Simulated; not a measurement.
Computed properties of LuHg

```
Lu Hg
1.0
     3.61003    0.00000    0.00000
     0.00000    3.61003    0.00000
     0.00000    0.00000    3.61003
Lu Hg
1 1
Direct
  0.50000 0.50000 0.50000
  0.00000 0.00000 0.00000
```

Atoms are numbered in the order listed.

The cell is the one relaxed in the Materials Project (mp-2522), not relaxed further here; entries there can be hypothetical.

Spin–orbit coupling is left out, though it moves levels of the heavy atoms by tenths of an eV or more.

Levels of theory: DFT, PBE, all-electron LAPW, scalar-relativistic; DFT, PBE, PAW with the program's default frozen-core files, scalar-relativistic.

For LAPW: a Γ-centred 10×10×10 k mesh, Fermi–Dirac smearing of 0.05 eV, basis error target 0.5 meV/atom, no spin polarisation. PAW takes a cutoff of 420 eV at this cell. The runs share mesh, smearing and spin set-up. Values come from LAPW unless marked.

```yaml
Pressure_at_this_cell: 2.84 GPa
Band_gap: "none: with an odd electron count and no spin polarisation the bands can't all be full, a metal in this set-up (spin order or a larger cell could open a gap)"
Density_of_states_at_the_Fermi_level_0.2_eV_bin: 1.37 states/eV per cell
Löwdin_charges_with_0.53_e_of_the_cell_spilling_out_of_the_atomic_basis_so_their_sizes_and_signs_hang_on_that_basis: Lu1 -0.47, Hg2 1.00 e
Bader_charges_from_the_PAW_run: Lu1 +1.48, Hg2 -1.48 e
Volume_per_atom: 158.7 bohr³
```

Timing: of two timed runs behind this (inputs of 2 atoms), the shorter needed 18 s of wall time and the longer 43 s, on one thread (processor not recorded). The program was a development build.
